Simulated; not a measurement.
Response of LiPt to small distortions

```
CELL_PARAMETERS angstrom
2.74628 0.00000 0.00000
-1.37314 2.37835 0.00000
0.00000 0.00000 4.17047
ATOMIC_POSITIONS crystal
Li 0.00000 0.00000 0.50000
Pt 0.66667 0.33333 0.00000
```

Atoms are numbered in the order listed.

The conventional cell has a = 2.746 Å, b = 2.746 Å, c = 4.170 Å, α = 90.00°, β = 90.00°, γ = 120.00°. Li (atom 1) is surrounded by 6 Pt at 2.62 Å and 6 Li at 2.75 Å. Pt (atom 2) is surrounded by 6 Li at 2.62 Å and 6 Pt at 2.75 Å.

Structure from Materials Project entry mp-11807 (possibly hypothetical), not relaxed further.

Spin polarisation is left out, and whether a magnetic state lies lower isn't shown here.

No spin–orbit coupling, which matters for the heavy atoms here.

Method: DFT, PBE, all-electron LAPW, scalar-relativistic.

Sampling and basis: a Γ-centred 14×14×8 k mesh, Fermi–Dirac smearing of 0.03 eV, basis error target 0.5 meV/atom, no spin polarisation.

The unchanged cell is at 2.46 GPa, so energy changes include a term −P ΔV where the volume moves.

In a metal, stresses and small energies carry noise from the k mesh.

x, y and z are the Cartesian axes of the cell as listed; fractional coordinates follow a strain, and an engineering shear is twice the off-diagonal strain component.

Problem. One change gave: energy change under 1 meV/atom; stress change (xx, yy, zz, yz, xz, xy) 0.01, 0.05, 0.01, 0.00, 0.00, -1.02 GPa, compression positive; change of the force on Li1 (0.018, 0.000, 0.000) eV/Å. Which change was it?
A. atom 2 (Pt) moved by (0.0000, 0.0000, 0.0500) Å
B. x and y strained by +3 %, z held
C. xy engineering shear strain of +1 %

Solution. C. For x and y strained by +3 %, z held: energy change +17 meV/atom; stress change (xx, yy, zz, yz, xz, xy) -10.37, -10.37, -2.42, 0.00, 0.00, 0.00 GPa, compression positive. For atom 2 (Pt) moved by (0.0000, 0.0000, 0.0500) Å: energy change +3 meV/atom; stress change (xx, yy, zz, yz, xz, xy) 0.08, 0.08, 0.18, 0.00, 0.00, 0.00 GPa, compression positive; change of the force on Pt2 (0.000, 0.000, -0.240) eV/Å.

Problem. What force constant does this one finite step give for Pt2 along its displacement (all its periodic images move with it)?

Solution. k = −ΔF·u/|u|² = 4.79 eV/Å², so the force pulls the atom back.

Timing: 4 timed runs behind this (inputs of 2 atoms) needed 39 s to 2.8 min of wall time each, on one thread of Arm Neoverse V2 or Intel Xeon 6975P-C (Granite Rapids). Launch command: `dft run input.yaml --threads 1 --pin off --max-ram 2048MiB --backend cpu --events-out ev --progress --plain --runs-dir out`. The hosts were shared, and the program was a development build.
